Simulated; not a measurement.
Computed with an electronic-structure code, DFT PBEsol, scalar-relativistic, plane waves, PAW.

Cutoff 420 eV; k points 9×9×8 on the computed 4-atom cell (Γ-centred); Gaussian smearing, width 0.05 eV; no spin polarisation.

```
Sr Ga Sn H
1.0
     4.48272    0.00000    0.00000
    -2.24136    3.88215    0.00000
     0.00000    0.00000    5.65820
Sr Ga Sn H
1 1 1 1
Direct
  0.00000 0.00000 0.00410
  0.66667 0.33333 0.59074
  0.33333 0.66667 0.45375
  0.66667 0.33333 0.94071
```

Q: Is this geometry at equilibrium? Which atom feels the largest force?

A: It isn't. Atom 4 (H) feels (0.00, 0.00, -0.45) eV/Å, 0.449 eV/Å in size.

Q: Give all forces and the stress.

A:
```
atom Fx Fy Fz
 Sr1  0.000  0.000  -0.179
 Ga2  0.000  0.000   0.398
 Sn3  0.000  0.000   0.230
  H4  0.000  0.000  -0.449
```
Stress (GPa, compression positive):
```
-3.08  0.00  0.00
 0.00 -3.08  0.00
 0.00  0.00 -6.40
```

The PBEsol single point behind this (4 atoms in its input) took 18 s of wall time on one thread (processor not recorded). The program was a development build.
